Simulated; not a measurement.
## InAs: band structure with PBE

The system is InAs.

```
In As
1.0
     4.31140    0.00000    0.00000
    -2.15570    3.73378    0.00000
     0.00000    0.00000    7.08879
In As
2 2
Direct
  0.33333 0.66667 0.00059
  0.66667 0.33333 0.50059
  0.33333 0.66667 0.37491
  0.66667 0.33333 0.87491
```

Measurements of this composition are mostly on another form, of space group No. 216.

| Property | Result |
| --- | --- |
| Program | unnamed code |
| Task | band structure |
| Functional | PBE |
| Potentials or basis | built-in PAW |
| Cutoff | 420 eV (not typed: the program's choice for these potentials) |
| k mesh | 7 × 7 × 4 |
| Occupations | fermi-dirac, width 0.05 eV |
| Spin | no spin polarisation |
| Path | [["G", "M", "K", "G", "A", "L", "H", "A"], ["L", "M"], ["K", "H"]] |
| Points for each segment of the path | 14 |

* Pressure: 2.0 GPa
* Largest force: 0.009 eV/Å
* Band gap on the k mesh: none (metal or under the smearing width)

Forces in eV/Å, atoms in the order of the input:
```
In   0.000  0.000  0.009
In   0.000  0.000  0.009
As   0.000  0.000 -0.009
As   0.000  0.000 -0.009
```

Levels at the corners of the path, in eV from the Fermi level:
| point | band 26 | band 27 | band 28 | band 29 | band 30 | band 31 |
| --- | --- | --- | --- | --- | --- | --- |
| Γ | -0.37 | -0.12 | -0.02 | -0.02 | 0.65 | 3.73 |
| M | -2.27 | -1.91 | -1.01 | 1.61 | 2.01 | 3.59 |
| K | -2.49 | -2.49 | -2.26 | 2.54 | 3.99 | 3.99 |
| Γ | -0.37 | -0.12 | -0.02 | -0.02 | 0.65 | 3.73 |
| A | -0.58 | -0.58 | -0.58 | 1.19 | 1.19 | 4.36 |
| L | -1.83 | -1.73 | -1.73 | 1.36 | 1.36 | 3.12 |
| H | -3.12 | -1.45 | -1.45 | 2.08 | 2.08 | 4.56 |
| A | -0.58 | -0.58 | -0.58 | 1.19 | 1.19 | 4.36 |
| L | -1.83 | -1.73 | -1.73 | 1.36 | 1.36 | 3.12 |
| M | -2.27 | -1.91 | -1.01 | 1.61 | 2.01 | 3.59 |
| K | -2.49 | -2.49 | -2.26 | 2.54 | 3.99 | 3.99 |
| H | -3.12 | -1.45 | -1.45 | 2.08 | 2.08 | 4.56 |

It took 29 s on 2 threads of Intel(R) Xeon(R) Processor @ 2.50GHz (Skylake/Cascade Lake), with other jobs on the host, peak memory 0.56 GiB.

Caveat: spin-orbit coupling is left out, which moves the levels of the heavy elements; this crystal is a semiconductor, whose small gap the functional closes, so the metal is an error of the method.
